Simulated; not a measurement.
Crystal: EuZn2As2.

```xyz
5
Lattice="4.2070 0.0000 0.0000 -2.1035 3.6434 0.0000 0.0000 0.0000 7.0876" Properties=species:S:1:pos:R:3 pbc="T T T"
Eu    0.0000    0.0000    0.0000
As    0.0000    2.4289    1.8920
As    2.1035    1.2145    5.1956
Zn    0.0000    2.4289    4.4829
Zn    2.1035    1.2145    2.6047
```

The cell is a database's computed one.

```yaml
Program: an electronic-structure code
Task: relaxation of cell and atoms
Functional: BLYP
Dispersion: D4
Potentials_or_basis: built-in PAW
Cutoff: "420 eV (not typed: the program's choice for these potentials)"
k_mesh: 7 × 7 × 4
Occupations: fermi-dirac, width 0.05 eV
Spin: collinear spin, ferromagnetic start
Starting_moments: "[7.0, 0.0, 0.0, 0.0, 0.0] μB"
```

At the start: volume 21.73 Å³/atom.

Problem. How do energy, volume and symmetry change on relaxing?

Solution. It ends after 5 steps; space group P-3m1 (No. 164, to 0.05 Å); moment 6.96 μB per cell.

Step by step:
| step | energy change (eV) | largest force (eV/Å) | volume (Å³) |
| --- | --- | --- | --- |
| 1 | 0.0000 | 0.2257 | 108.64 |
| 2 | -0.0103 | 0.0760 | 108.03 |
| 3 | -0.0115 | 0.0100 | 108.58 |
| 4 | -0.0115 | 0.0034 | 108.65 |
| 5 | -0.0115 | 0.0034 | 108.65 |

Final structure:
```yaml
crystal:
  lattice:
    - [4.23351, 0.00000, 0.00000]
    - [-2.11675, 3.66632, 0.00000]
    - [0.00000, 0.00000, 6.99984]
  atoms:
    - { symbol: Eu, position: [0.00000, 0.00000, 0.00000] }
    - { symbol: As, position: [0.33333, 0.66667, 0.26270] }
    - { symbol: As, position: [0.66667, 0.33333, 0.73730] }
    - { symbol: Zn, position: [0.33333, 0.66667, 0.63521] }
    - { symbol: Zn, position: [0.66667, 0.33333, 0.36479] }
```

Caveat: the plane-wave basis is chosen anew once the cell has moved, so the energies of steps on either side of that aren't comparable; a cell with one magnetic atom can't hold antiferromagnetic order, which such compounds often take; without U or exact exchange the f levels are misplaced, which can close gaps and shift moments and volumes; the PAW data sets come from PBE, with cores solved anew for the run's functional, which leaves a small shift of forces and pressure.

Timing: the BLYP+D4 cell relaxation behind this (5 atoms in its input) needed 14 s on 2 threads of AMD EPYC 9R45 (Zen 5), with a peak memory of 0.67 GiB. Command: `dft run input.yaml --threads 2 --pin off --max-ram 5632MiB --backend cpu --events-out ev --progress --plain --runs-dir out`. The host was shared, and the program was a development build.
